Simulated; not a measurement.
AlP at 3 GPa (stress–strain coefficients): relaxed-ion elastic tensor

These are results of an electronic-structure code, DFT PBE, scalar-relativistic, plane waves, PAW, not measurements. Cutoff 420 eV, 12×12×4 k-points (Γ-centred), fixed occupations. No spin polarisation.

The cell, relaxed at 3 GPa:
```
CELL_PARAMETERS angstrom
3.84364 0.00000 0.00000
-1.92182 3.32869 0.00000
0.00000 0.00000 6.31161
ATOMIC_POSITIONS crystal
Al 0.33333 0.66667 0.00014
Al 0.66667 0.33333 0.50014
P 0.33333 0.66667 0.37486
P 0.66667 0.33333 0.87486
```

(1) Give the relaxed-ion elastic constants (GPa, Voigt order xx yy zz yz xz xy, on the axes of the cell above).

(2) Is the crystal stable against homogeneous strain?

(3) And the moduli of a polycrystal (Hill averages)?

Answers

(1)
C11 = 161.5, C12 = 69.0, C13 = 52.5, C22 = 161.5, C23 = 52.5, C33 = 182.6, C44 = 36.6, C55 = 36.6, C66 = 46.3 GPa; the others vanish.

(2) Yes: the least eigenvalue of the tensor is 36.6 GPa.

(3) B = 95 GPa, G = 45 GPa, E = 117 GPa, ν = 0.30.

This wurtzite form isn't the usual stable structure of the compound at low pressure.

Cost: 1 run of about 6.1 core-minutes, on Arm Neoverse V1 (shared hosts).